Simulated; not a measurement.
## Tl4HgI6: ¹²⁷I nuclear quadrupole resonance

Cell: a Materials Project structure (computed, not necessarily an observed phase), atoms as given.

Space group P4/mnc (No. 128); a = 9.6160, c = 9.5131 Å.

| site | Wyckoff | site symmetry | x | y | z |
| --- | --- | --- | --- | --- | --- |
| Tl | 8g | ..2 | 0.8496 | 0.3496 | 0.7500 |
| Hg | 2a | 4/m.. | 0.5000 | 0.5000 | 0.5000 |
| I11 | 8h | m.. | 0.1756 | 0.3595 | 0.5000 |
| I19 | 4e | 4.. | 0.5000 | 0.5000 | 0.7886 |

One atom of each set is listed.

Level of theory: DFT, PBE, plane waves and PAW, scalar-relativistic, 420 eV cutoff, Γ-centred 3×3×3 k-points, Fermi–Dirac smearing 0.02 eV.

¹²⁷I: I = 5/2, Q = -688.2 mb (year-2017 value). Static lattice, zero field.

Sites with a gradient: I11 (8 atoms; 1 Hg at 3.40 Å, 6 Tl at 3.54–3.94 Å); I19 (4 atoms; 1 Hg at 2.75 Å).

Problem. The simulated spectrum has lines at 9.79, 19.3, 145.5, 290.9 MHz. Sort them into the sets that belong together, and say which site each set most likely comes from.

Solution. For I = 5/2 and η = 0 the lines are 3|C_Q|/20 and twice that; η pulls their ratio below 2. I11: 9.79, 19.3 MHz (|C_Q| = 64.6 MHz, η = 0.10). I19: 145.5, 290.9 MHz (|C_Q| = 970 MHz, η = 0.00).

The sites follow from the calculation. An axis of threefold or higher order runs through I19, so V_zz lies along it and η is zero. Like point charges on the first shell alone (each adding as 1/d³) would give the same order.

Without spin–orbit coupling the gradients at and beside Hg, I and Tl can be off by some per cent, at some sites by more.

The run behind this (22 atoms in its input) took 70 s of wall time on one thread of Intel Xeon Platinum 8488C (Sapphire Rapids), with a peak memory of 1.8 GiB. Launch command: `dft run input.yaml --threads 1 --pin off --max-ram 3072MiB --backend cpu --events-out ev --progress --plain --runs-dir out`. The host was shared, and the program was a development build.
